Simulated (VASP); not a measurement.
TmIr, 2 atoms in the cell. Symmetry: Pm-3m, No. 221, cubic system. The conventional cell has a = 3.353 Å, b = 3.353 Å, c = 3.353 Å, α = 90.00°, β = 90.00°, γ = 90.00°. Around Ir (site symmetry m-3m) lie 8 Tm at 2.90 Å. Around Tm (site symmetry m-3m) lie 8 Ir at 2.90 Å. 

| Quantity | Value |
| --- | --- |
| Program | VASP 6.6.1 |
| Task | relaxation of cell and atoms |
| Functional | BLYP |
| Dispersion | D3(BJ) |
| Potentials or basis | VASP PAW PBE potentials, release 64 (Ir, Tm) |
| Cutoff | 600 eV |
| k mesh | 6 × 6 × 6 |
| Occupations | fermi-dirac, width 0.05 eV |
| Spin | collinear spin, ferromagnetic start |
| Starting moments | [0.6, 2.0] μB |
| Further INCAR settings | ALGO = Normal; EDIFF = 1e-06; IBRION = 2; EDIFFG = -0.01; NSW = 60; ISIF = 3 |

Potentials or basis: VASP PAW PBE potentials, release 64 (Ir, Tm).

Command:

```console
$ cat potpaw_PBE.64/Ir/POTCAR potpaw_PBE.64/Tm/POTCAR > POTCAR
$ mpirun -np 1 vasp_std > vasp.out
```

Hardware: 1 thread of Intel(R) Xeon(R) Platinum 8488C (Sapphire Rapids), with other jobs on the host.

**Question.** How long does it take, and how much memory?

**Answer.** Run time: 8.1 min on 1 thread of Intel(R) Xeon(R) Platinum 8488C (Sapphire Rapids), on a shared host, peak memory 0.23 GiB. Counts: scf iterations 176, k points 20, ion steps 11.
